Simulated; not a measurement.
## HgTe: the effect of functional

Crystal: HgTe.

```
CELL_PARAMETERS angstrom
0.00000 3.11508 3.11508
3.11508 0.00000 3.11508
3.11508 3.11508 0.00000
ATOMIC_POSITIONS crystal
Hg 0.00000 0.00000 0.00000
Te 0.50000 0.50000 0.50000
```

Measurements of this composition are mostly on another form, of space group No. 216.

The cell isn't the ideal one: volume scaled by 0.94.

Alike in all runs:

| Property | Result |
| --- | --- |
| Program | unnamed code |
| Task | single point |
| Potentials or basis | all-electron LAPW, scalar-relativistic |
| Basis error allowed | 0.001 eV/atom |
| k mesh | 7 × 7 × 7 |
| Occupations | fermi-dirac, width 0.05 eV |
| Spin | no spin polarisation |

One run gave: pressure -6.5 GPa. Which functional did it use?
A. LDA
B. r2SCAN
C. PBEsol

A.

```tsv
functional	cutoff	pressure (GPa)
LDA	198 eV (chosen from the basis error)	-6.5
PBEsol	198 eV (chosen from the basis error)	-4.9
r2SCAN	197 eV (chosen from the basis error)	-3.1
```

Runs at the PBE level aren't shown here.

Wall-clock times with 2 atoms in the input: PBEsol single point, 5.3 s; LDA single point, 6.1 s; r2SCAN single point, 8.1 s. They ran on one thread of AMD EPYC 7R43 (Zen 3). The times give a sense of scale, and aren't a controlled comparison. The hosts were shared with other jobs. The program was a development build.
